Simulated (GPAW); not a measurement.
The system is WC (Qusongite).

```xyz
2
Lattice="2.9065 0.0000 0.0000 -1.4532 2.5171 0.0000 0.0000 0.0000 2.8366" Properties=species:S:1:pos:R:3 pbc="T T T"
W     0.0000    0.0000    0.0000
C     1.4533    0.8390    1.4183
```

| Item | Value |
| --- | --- |
| Program | GPAW 26.7.0 |
| Task | relaxation of cell and atoms |
| Functional | PBEsol |
| Dispersion | D3(BJ) |
| Potentials or basis | PAW data sets generated in the run's folder for this functional |
| Cutoff | 800 eV |
| Basis | pw |
| k mesh | 10 × 10 × 9 |
| Occupations | fermi-dirac, width 0.05 eV |
| Spin | no spin polarisation |

At the start: pressure -11.0 GPa; volume 10.38 Å³/atom.

Task: Where does the relaxation end?

Result: Over 8 steps the energy falls by 9.3 meV/atom and the volume is 10.10 Å³/atom (-2.7 %); space group P-6m2 (No. 187, to 0.05 Å).

Step by step:
| step | energy change (eV) | largest force (eV/Å) | pressure (GPa) | volume (Å³) |
| --- | --- | --- | --- | --- |
| 1 | 0.0000 | 0.0000 | -10.99 | 20.75 |
| 2 | -0.0120 | 0.0000 | -6.79 | 20.53 |
| 3 | -0.0186 | 0.0000 | 0.39 | 20.18 |
| 4 | -0.0186 | 0.0000 | 0.35 | 20.18 |
| 5 | -0.0186 | 0.0000 | 0.26 | 20.19 |
| 6 | -0.0186 | 0.0000 | 0.15 | 20.19 |
| 7 | -0.0187 | 0.0000 | 0.02 | 20.20 |
| 8 | -0.0187 | 0.0000 | -0.10 | 20.20 |

Final structure:
```yaml
crystal:
  lattice:
    - [2.88049, 0.00000, 0.00000]
    - [-1.44024, 2.49457, 0.00000]
    - [0.00000, 0.00000, 2.81149]
  atoms:
    - { symbol: W, position: [0.00000, 0.00000, 0.00000] }
    - { symbol: C, position: [0.66667, 0.33333, 0.50000] }
```

Caveat: the real-space grid changes only in steps as the cell moves; pairwise dispersion overbinds metals, which lowers pressure and volume.

Run time: the PBEsol+D3(BJ) cell relaxation behind this (2 atoms in its input) took 96 s of wall time on one thread of Arm Neoverse V2. The host was shared, so the time is rough.
